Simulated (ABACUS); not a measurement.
Write an ASE script for ABACUS 3.10.1 that does the following.

```yaml
Task: single point
Functional: PBE
Potentials_or_basis: unnamed-code NC PBE
Cutoff: 1401 eV
Density_cutoff: 5606 eV
Basis: plane waves
k_mesh: 6 × 6 × 6
Occupations: fermi-dirac, width 0.05 eV
Spin: collinear spin, ferromagnetic start
Starting_moments: "[0.0, 0.0, 1.0] μB"
Radial_cutoff_of_the_potentials_pseudo_rcut: 10 bohr
SCF_threshold_on_the_density: 1e-08
Max_SCF_steps: 100
Eigensolver: dav
Mixing: broyden
Mixing_share: 0.4
Symmetry_key: 1
```

The structure of NiI2 lies in NiI2.cif:

```cif
data_NiI2
_cell_length_a 6.91967363
_cell_length_b 6.91967363
_cell_length_c 6.91967363
_cell_angle_alpha 32.66691541
_cell_angle_beta 32.66691541
_cell_angle_gamma 32.66691541
_space_group_name_H-M_alt 'P1'
_space_group_name_Hall 'P 1'
_space_group_IT_number 1
loop_
_space_group_symop_operation_xyz
'x,y,z'
loop_
_atom_site_label
_atom_site_type_symbol
_atom_site_symmetry_multiplicity
_atom_site_Wyckoff_symbol
_atom_site_fract_x
_atom_site_fract_y
_atom_site_fract_z
_atom_site_occupancy
I1 I 1 a 0.7500000000 0.7500000000 0.7500000000 1
I2 I 1 a 0.2500000000 0.2500000000 0.2500000000 1
Ni1 Ni 1 a 0.0000000000 0.0000000000 0.0000000000 1
```

These files were run (other wordings do the same):

run_abacus.py

```python
"""ABACUS run from a structure file: ASE reads it, the script writes STRU, KPT and INPUT."""
import re
import subprocess
from ase.io import read
from ase.units import Bohr

atoms = read("NiI2.cif")
atoms = atoms[(-atoms.numbers).argsort(kind="stable")]  # ABACUS lists atoms element by element
pseudo = {'I': 'I.upf', 'Ni': 'Ni.upf'}
orbital = {}
magmoms = [0.0, 0.0, 1.0]
kmesh = [6, 6, 6]
params = {
    'suffix': 'NiI2',
    'calculation': 'scf',
    'basis_type': 'pw',
    'pseudo_dir': './',
    'symmetry': 1,
    'dft_functional': 'pbe',
    'ecutwfc': 103,
    'pseudo_rcut': 10,
    'nspin': 2,
    'nbands': 27,
    'ks_solver': 'dav',
    'smearing_method': 'fd',
    'smearing_sigma': 0.00367493,
    'scf_thr': 1e-08,
    'scf_nmax': 100,
    'mixing_type': 'broyden',
    'mixing_beta': 0.4,
    'cal_force': 1,
    'cal_stress': 1,
    'out_chg': 1,
    'kpar': 4,
}

symbols = atoms.get_chemical_symbols()
elements = list(dict.fromkeys(symbols))
lines = ["ATOMIC_SPECIES"] + [f"{e} {atoms.get_masses()[symbols.index(e)]:.4f} {pseudo[e]}" for e in elements]
if orbital:
    lines += ["", "NUMERICAL_ORBITAL"] + [orbital[e] for e in elements]
lines += ["", "LATTICE_CONSTANT", f"{1 / Bohr:.10f}", "", "LATTICE_VECTORS"]
lines += [" ".join(f"{x:.10f}" for x in v) for v in atoms.cell]
lines += ["", "ATOMIC_POSITIONS", "Direct"]
for e in elements:
    lines += ["", e, "0.0", str(symbols.count(e))]
    for i, p in enumerate(atoms.get_scaled_positions(wrap=False)):
        if symbols[i] == e:
            mag = "" if magmoms is None else " mag " + " ".join(str(x) for x in (magmoms[i] if isinstance(magmoms[i], list) else [magmoms[i]]))
            lines.append(" ".join(f"{x:.10f}" for x in p) + " 1 1 1" + mag)
open("STRU", "w").write("\n".join(lines) + "\n")
open("KPT", "w").write("K_POINTS\n0\nGamma\n%d %d %d 0 0 0\n" % tuple(kmesh))
open("INPUT", "w").write("INPUT_PARAMETERS\n" + "".join(f"{k:<20s}{v}\n" for k, v in params.items()))

done = subprocess.run(['mpirun', '-np', '4', 'abacus'])
if done.returncode:
    raise SystemExit(done.returncode)
log = open("OUT.NiI2/running_scf.log").read()
print("final energy (eV):", re.findall(r"FINAL_ETOT_IS (\S+)", log))
```

Potentials or basis: unnamed-code NC PBE, plane waves.

Run with:

```console
$ OMP_NUM_THREADS=1 python run_abacus.py > log
```

Results of the run:

```yaml
Pressure: -0.3 GPa
Largest_force: 0.827 eV/Å
Band_gap_on_the_k_mesh: 0.11 eV, indirect (least direct gap 0.41 eV)
Net_moment: -1.97 μB per cell
Absolute_moment: 2.05 μB per cell
```

Caveat: spin-orbit coupling is left out, which moves the levels of the heavy elements.

It took 9.5 min on 4 MPI ranks on Intel(R) Xeon(R) Platinum 8375C CPU @ 2.90GHz (Ice Lake), with other jobs on the host, peak memory 1.9 GiB a rank.
